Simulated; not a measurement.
Input and command of a calculation (plane waves; scalar-relativistic PAW potentials unless the input names others):

```yaml
crystal:
  lattice:
    - [0.0, 2.3070451518, 2.13823697]
    - [2.3070451518, 0.0, 2.13823697]
    - [2.3070451518, 2.3070451518, 0.0]
  atoms:
    - { symbol: Hf, position: [0.0, 0.0, 0.0] }
    - { symbol: "N", position: [0.5, 0.5, 0.5] }
basis:
  ecutwfc: 420
kpoints:
  mp_grid: { grid: [22, 22, 22] }
hamiltonian:
  xc: pbesol
scf:
  occupations: { method: gaussian, width: 0.15 }
  max_iter: 100
output:
  forces: true
  eigenvalues: true
  stress: true
total_charge: -6
```

```bash
dft run input.yaml --threads 2 --pin off --max-ram 5120MiB --backend cpu --events-out ev --progress --plain --runs-dir out
```

Abridged log:
```
Basis set: ecut = 420 eV, 459 PW (Γ), exchange–correlation on 48×48×48 points (8 copies of the dense FFT grid, shifted against one another)
Bands: 23, of which v1, the nominal top of the filled ones, is band 19 counted from 1 (18 counted from 0)
Symmetry: 16 space group operations
k-points: 834 of 10648
SCF iter   1: F=—  HF=-16189.773728 eV  |F-HF|=—  |Δ(HF+E_count)|=         —  Δρ=3.49e0  dr2=2.51e3  ethr=1.77e-3  ⟨swp⟩=8.6  Hψ=121945  notcnv=0
SCF iter   2: F=—  HF=-16428.994862 eV  |F-HF|=—  |Δ(HF+E_count)|=    2.39e2  Δρ=1.25e0  dr2=3.66e2  ethr=1.77e-3  ⟨swp⟩=8.3  Hψ=151069  notcnv=0  defer=292
SCF iter   3: F=—  HF=-15962.304621 eV  |F-HF|=—  |Δ(HF+E_count)|=    4.67e2  Δρ=3.97e-1  dr2=2.11e1  ethr=1.77e-3  ⟨swp⟩=8.7  Hψ=87956  notcnv=0  defer=418
SCF iter   4: F=—  HF=-15826.477340 eV  |F-HF|=—  |Δ(HF+E_count)|=    1.36e2  Δρ=3.86e-1  dr2=2.57e1  ethr=1.77e-3  ⟨swp⟩=8.8  Hψ=108522  notcnv=0  defer=230
SCF iter   5: F=—  HF=-15830.202933 eV  |F-HF|=—  |Δ(HF+E_count)|=    3.73e0  Δρ=2.44e-1  dr2=1.04e1  ethr=1.77e-3  ⟨swp⟩=4.9  Hψ=59454  notcnv=0  defer=289
SCF iter   6: F=—  HF=-15857.672508 eV  |F-HF|=—  |Δ(HF+E_count)|=    2.75e1  Δρ=3.27e-1  dr2=1.56e1  ethr=1.77e-3  ⟨swp⟩=5.9  Hψ=79975  notcnv=0  defer=278
SCF iter   7: F=—  HF=-15827.664672 eV  |F-HF|=—  |Δ(HF+E_count)|=    3.00e1  Δρ=1.60e-1  dr2=3.59e0  ethr=1.77e-3  ⟨swp⟩=4.9  Hψ=76534  notcnv=0  defer=171
SCF iter   8: F=—  HF=-15820.792214 eV  |F-HF|=—  |Δ(HF+E_count)|=    6.87e0  Δρ=4.60e-2  dr2=3.27e-1  ethr=1.77e-3  ⟨swp⟩=4.3  Hψ=71045  notcnv=0  defer=200
SCF iter   9: F=—  HF=-15820.574075 eV  |F-HF|=—  |Δ(HF+E_count)|=   2.18e-1  Δρ=2.48e-2  dr2=1.02e-1  ethr=8.83e-4  ⟨swp⟩=2.1  Hψ=40681  notcnv=0  defer=212
SCF iter  10: F=—  HF=-15820.508352 eV  |F-HF|=—  |Δ(HF+E_count)|=   6.57e-2  Δρ=2.59e-3  dr2=1.92e-3  ethr=2.75e-4  ⟨swp⟩=2.1  Hψ=39269  notcnv=0  defer=214
SCF iter  11: F=—  HF=-15820.505674 eV  |F-HF|=—  |Δ(HF+E_count)|=   2.68e-3  Δρ=1.54e-3  dr2=3.22e-4  ethr=5.18e-6  ⟨swp⟩=2.1  Hψ=34156  notcnv=0  defer=214
SCF iter  12: F=—  HF=-15820.505407 eV  |F-HF|=—  |Δ(HF+E_count)|=   2.66e-4  Δρ=5.29e-5  dr2=3.19e-7  ethr=8.71e-7  ⟨swp⟩=2.0  Hψ=34624  notcnv=0  defer=212
SCF iter  13: F=—  HF=-15820.505408 eV  |F-HF|=—  |Δ(HF+E_count)|=   6.71e-7  Δρ=5.45e-5  dr2=4.09e-7  ethr=2.70e-10  ⟨swp⟩=11.7  Hψ=150484  notcnv=0
SCF iter  14: F=-15820.505408 eV  HF=-15820.505408 eV  |F-HF|=2.27e-8  |Δ(HF+E_count)|=   3.11e-7  Δρ=1.02e-5  dr2=1.45e-8  ethr=2.70e-10  ⟨swp⟩=3.4  Hψ=85862  notcnv=0
SCF 1 converged in 14 iterations: F = -15820.505408 eV  dr2 = 1.45e-8
SCF converged after 14 iterations
Free energy (F): -15820.505408 eV
Harris-Foulkes:  -15820.505408 eV  (|F-HF|=2.27e-8)
Internal energy: -15820.488260 eV  (E = F + TS)
E sigma→0 (E₀):  -15820.496834 eV
Entropy (-TS):   -0.017147 eV (-8.574 meV/atom)
Fermi energy:    28.473626 eV
--- Forces (eV/Å), atoms counted from 1 ---
  atom   1  Hf     0.00000000     0.00000000     0.00000000
  atom   2  N      0.00000000     0.00000000     0.00000000
--- Stress (GPa, compression-positive) ---
     -126.719158       0.000000       0.000000
        0.000000    -126.719158       0.000000
        0.000000       0.000000    -167.377518
  P = ⅓ Tr σ = -140.2719 GPa (-1402.719 kbar)
```

Question: What is wrong with this input?

Answer: The fault is a net charge on a solid that should be neutral, 6 electrons a cell too many, offset by a uniform background, so that energy and pressure hang on that convention (total_charge: not typed → -6, the first being the value of the sound run). Setting it back cures it. The run converged all the same, with a total energy on another zero, pressure -140.27 GPa (with the neutralising background of the charged cell), largest force 0.000 eV/Å, no gap on the mesh, so convergence alone doesn't show that an input is right. A reference run from the same start on usual settings converged with pressure 4.51 GPa, largest force 0.000 eV/Å, no gap on the mesh.

Time: 57 s on 2 threads of AMD EPYC (Zen 3) (shared host), peak memory 0.65 GiB.